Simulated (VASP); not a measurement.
A run of VASP 6.6.1 is set up as follows.

INCAR

```
SYSTEM = BAs
PREC     = Accurate       ! precision mode
ENCUT    = 520            ! plane-wave cutoff, eV
EDIFF    = 1E-6           ! SCF threshold, eV
ISMEAR   = 0              ! smearing method
SIGMA    = 0.02           ! smearing width, eV
LREAL    = .False.        ! projectors in reciprocal space
LASPH    = .True.         ! aspherical terms in the spheres
NELM     = 100            ! most SCF steps
ALGO     = Fast           ! electronic algorithm
ISIF     = 2              ! what is computed and relaxed
LWAVE    = .False.        ! write WAVECAR
LCHARG   = .True.         ! write CHGCAR
GGA      = CA             ! functional
LELF     = .True.         ! ELF
```

Contents of KPOINTS:

```
regular mesh
0
Gamma
  10 10 10
  0 0 0
```

Contents of POSCAR:

```
BAs
1.0
    0.1101138900      2.4164211600      2.5149654300
    2.2863706500      0.0913426500      2.5337366700
    2.2675759600      2.4163977200      0.1101373300
B As
1 1
Direct
    0.0160052000      0.9842812400      0.9812107100
    0.7339948000      0.7657187600      0.7687892900
```

Potentials or basis: VASP PAW LDA potentials, release 64 (B, As).

Command:

```bash
$ cat potpaw_LDA.64/B/POTCAR potpaw_LDA.64/As/POTCAR > POTCAR
$ mpirun -np 1 vasp_std > vasp.out
```

(1) Estimate the pressure.

(2) Predict the band gap on the k mesh.

(3) Predict the largest force.

Results:

(1) 4.5 GPa.

(2) none (metal or under the smearing width).

(3) 2.269 eV/Å.

Caveat: forces of over 1 eV/Å show positions far from the minimum, so gaps and moduli don't describe the material at rest.

The VASP run behind this (2 atoms in its input) took 1.7 min of wall time on one MPI rank of Intel Xeon Platinum 8375C (Ice Lake). The host was shared with other jobs.
